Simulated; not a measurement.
NbTe2 under changes of volume

One of the cells (28.563 Å³/atom); the others are scaled copies at fixed shape and fractional positions:

```
CELL_PARAMETERS angstrom
3.72046 0.00000 0.00000
-1.86023 3.22202 0.00000
0.00000 0.00000 7.14827
ATOMIC_POSITIONS crystal
Te 0.33333 0.66667 0.25437
Te 0.66667 0.33333 0.74563
Nb 0.00000 0.00000 0.00000
```

Measurements of this composition are mostly on another form, of space group No. 12.

| Item | Value |
| --- | --- |
| Program | unnamed code |
| Functional | LDA |
| Potentials or basis | all-electron LAPW, scalar-relativistic |
| Cutoff | 217 eV (chosen from the basis error) |
| Basis error allowed | 0.002 eV/atom |
| k mesh | 8 × 8 × 4 |
| Occupations | fermi-dirac, width 0.05 eV |
| Spin | no spin polarisation |

```tsv
volume (Å³/atom)	energy over the lowest point (meV/atom)	pressure (GPa)	largest force (eV/Å)
26.849	0.00	-0.4	0.429
27.421	4.83	-2.2	0.164
27.992	?	?	?
28.563	31.47	-5.1	0.311
29.134	52.07	-6.3	0.523
29.706	76.83	-7.4	0.720
30.277	105.28	-8.4	0.903
```

Question: What does the run at 27.992 Å³/atom give?

Answer: Energy over the lowest point 15.53 meV/atom; pressure -3.7 GPa; largest force 0.083 eV/Å.

Worked out: A Birch-Murnaghan fit of order 3 (a polynomial in V^(-2/3)) to the other rows has its minimum at 26.71 Å³/atom, just outside them, with B0 = V·E''(V) = 89 GPa and B' = 4.4 at fixed shape and positions, which overstates the stiffness. It gives 15.54 meV/atom at 27.992 Å³/atom, against the run's 15.53, and -dE/dV = -3.8 GPa, against -3.7.

Energies are extrapolated to zero smearing.

Cost: 7 timed runs behind this (LDA single point; inputs of 3 atoms) took 12 to 13 s of wall time each (median 13 s), on 2 threads of Arm Neoverse V1. Launch command: `dft run input.yaml --threads 2 --pin off --max-ram 8192MiB --backend cpu --events-out ev --progress --plain --runs-dir out`. The hosts were shared with other jobs. The program was a development build.
